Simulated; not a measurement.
# YRh under strain

Method: DFT PBEsol, scalar-relativistic, plane waves, PAW. Settings: 420 eV cutoff, 16×16×16 k-mesh, Gaussian smearing of 0.10 eV, no spin polarisation.

The relaxed crystal:

```
CELL_PARAMETERS angstrom
3.38340 0.00000 0.00000
0.00000 3.38340 0.00000
0.00000 0.00000 3.38340
ATOMIC_POSITIONS crystal
Y 0.50000 0.50000 0.50000
Rh 0.00000 0.00000 0.00000
```

Deformation: c alone is stretched, the rest of the cell is held and the atoms relax, all within the symmetry that the strain leaves. Energies are extrapolated to zero smearing.

| strain (%) | ΔE (meV/atom) | a (Å) | b (Å) | c (Å) |
| --- | --- | --- | --- | --- |
| -6.0 | 38.8 | 3.383 | 3.383 | 3.180 |
| -4.0 | 15.7 | 3.383 | 3.383 | 3.248 |
| -2.0 | 3.3 | 3.383 | 3.383 | 3.316 |
| +0.0 | 0.0 | 3.383 | 3.383 | 3.383 |
| +2.0 | 2.9 | 3.383 | 3.383 | 3.451 |
| +4.0 | 12.7 | 3.383 | 3.383 | 3.519 |
| +6.0 | 30.4 | 3.383 | 3.383 | 3.586 |

(1) Does one stiffness describe the whole range?

## Answers

(1) No: the innermost pair of points gives (1/V) d²E/dε² = 127 GPa and a cubic fit over all points 161 GPa, so terms beyond the third order count over this range.

Run times: 7 of the runs behind this (PBEsol single point; inputs of 2 atoms) needed 5.4 to 19 s of wall time each (median 13 s), on one thread of Arm Neoverse V1. Launch command: `dft run input.yaml --threads 1 --pin off --max-ram 2560MiB --backend cpu --events-out ev --progress --plain --runs-dir out`. The hosts were shared with other jobs. The program was a development build.
